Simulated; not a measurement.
## LaCuSO, a database entry at a rescaled volume

```
O S La Cu
1.0
     4.04986    0.00000    0.00000
     0.00000    4.04986    0.00000
     0.00000    0.00000    8.63169
O S La Cu
2 2 2 2
Cartesian
  1.0125 3.0374 0.0000
  3.0374 1.0125 0.0000
  1.0125 1.0125 5.7055
  3.0374 3.0374 2.9261
  1.0125 1.0125 1.2758
  3.0374 3.0374 7.3559
  1.0125 3.0374 4.3158
  3.0374 1.0125 4.3158
```

The numbers come from plane-wave PAW DFT: r2SCAN, with U = 4.01 eV and J = 0.89 eV on Cu d (all-electron-ortho-atomic projectors), no spin polarisation, 500 eV, 6×6×3 Γ-centred k points, gaussian occupations (width 0.1442 eV). Nothing was relaxed.

**Question.** Which element gives electrons and which takes them?

**Answer.** Bader charges in e: La +2.07, Cu +0.41, S -1.14, O -1.34. In the mean La gives up most and O takes most.

**Question.** Is there a gap, and of what kind?

**Answer.** The gap is 2.36 eV, direct at the points sampled.

**Question.** Where is the largest force?

**Answer.** The largest is on La5 (and as large on other atoms): 0.57 eV/Å, components (0.00, 0.00, -0.57). It makes 58° with the line to a nearest neighbour, O1 at 2.39 Å.

**Question.** Is the cell too large or too small?

**Answer.** The pressure is -4.2 GPa (compression positive), so with the atoms held at these fractions the cell would first shrink. The principal stresses -4.7, -4.7, -3.3 GPa differ, so its shape would change too.

**Question.** Describe some of the short contacts.

**Answer.** O–La at 2.39 Å: least valence density 0.44 e/Å³ and ELF 0.21 there. S–Cu at 2.46 Å: least valence density 0.36 e/Å³ and ELF 0.18 there. Cu–Cu at 2.86 Å: least valence density 0.15 e/Å³ and ELF 0.13 there. Both are smooth PAW fields, read partly inside the augmentation spheres.

**Question.** What is the character of the valence top and the conduction bottom?

**Answer.** Within 0.7 eV of the edges, the states project mainly on S p (53 %) and Cu d (35 %) below the gap and on La d (33 %), La f (28 %) and Cu s (13 %) above it.

Origin: a database entry at a rescaled volume.

The run behind this (8 atoms in its input) took 1.8 min (wall time) on one thread (processor not recorded). The program was a development build.
